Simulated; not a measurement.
## SrC2 (I4/mmm): G0W0 against its settings

SrC2 (I4/mmm) from a database of computed structures, relaxed with r2SCAN; one-shot G0W0 without spin-orbit coupling. (Simulation; spin polarisation is off.)

```yaml
crystal:
  lattice:
    - [-2.05048, 2.05048, 3.40293]
    - [2.05048, -2.05048, 3.40293]
    - [2.05048, 2.05048, -3.40293]
  atoms:
    - { symbol: Sr, position: [0.00000, 0.00000, 0.00000] }
    - { symbol: C, position: [0.40796, 0.40796, 0.00000] }
    - { symbol: C, position: [0.59204, 0.59204, 0.00000] }
```

Gaps are read over the mesh points alone. G0W0 values are finite-basis, finite-mesh values.
```tsv
start	potentials	frequency model	mesh	empty bands	screening cutoff (eV)	Kohn-Sham gap (eV)	G0W0 gap (eV)	rough cost
r2SCAN	PAW	contour deformation	4×4×4	92	80	2.02	3.62	23 core-seconds
r2SCAN	PAW	contour deformation	4×4×4	215	140	2.02	3.77	90 core-seconds
r2SCAN	PAW	contour deformation	4×4×4	395	210	2.02	3.86	5 core-minutes
HSE06	PAW	contour deformation	4×4×4	215	140	2.97	4.13	2.7 core-minutes
LDA	PAW	contour deformation	4×4×4	215	140	1.55	3.41	80 core-seconds
PBE	PAW	contour deformation	4×4×4	215	140	1.71	3.47	70 core-seconds
r2SCAN	PAW	Godby-Needs pole	4×4×4	215	140	2.02	3.76	110 core-seconds
r2SCAN	PAW	contour deformation	6×6×6	92	80	2.03	3.62	2.6 core-minutes
r2SCAN	norm-conserving	contour deformation	4×4×4	215	140	2.04	3.78	3 core-minutes
```

G0W0 moves the gap on the mesh from 2.02 eV (r2SCAN) to 3.86 eV (M to X). Renormalisation factors Z lie between 0.76 and 0.84.

Raising bands and cutoff together moves the gap by +0.15 eV (80 to 140 eV), then +0.09 eV (140 to 210 eV); the last step is still large, so the basis limit isn't reached. Starting from HSE06 (2.97 eV against r2SCAN's 2.02 eV) gives 4.13 eV, +0.36 eV from G0W0@r2SCAN at the same screening cutoff. Starting from LDA (1.55 eV against r2SCAN's 2.02 eV) gives 3.41 eV, -0.36 eV from G0W0@r2SCAN at the same screening cutoff. Starting from PBE (1.71 eV against r2SCAN's 2.02 eV) gives 3.47 eV, -0.30 eV from G0W0@r2SCAN at the same screening cutoff. The Godby-Needs plasmon pole differs from contour deformation by -0.01 eV. A 6×6×6 mesh in place of 4×4×4 changes the opening over r2SCAN by 0.00 eV (the gap on the mesh by 0.00 eV). Norm-conserving potentials (wave cutoff 1200 eV against 500 eV) shift the quasiparticle gap by +0.01 eV and the r2SCAN gap by +0.02 eV. r2SCAN runs take a wave cutoff of 500 eV.

Hardware used for the timed runs behind this: 2 threads of AMD EPYC 7B13 (Zen 3). The hosts were shared, and the program was a development build.
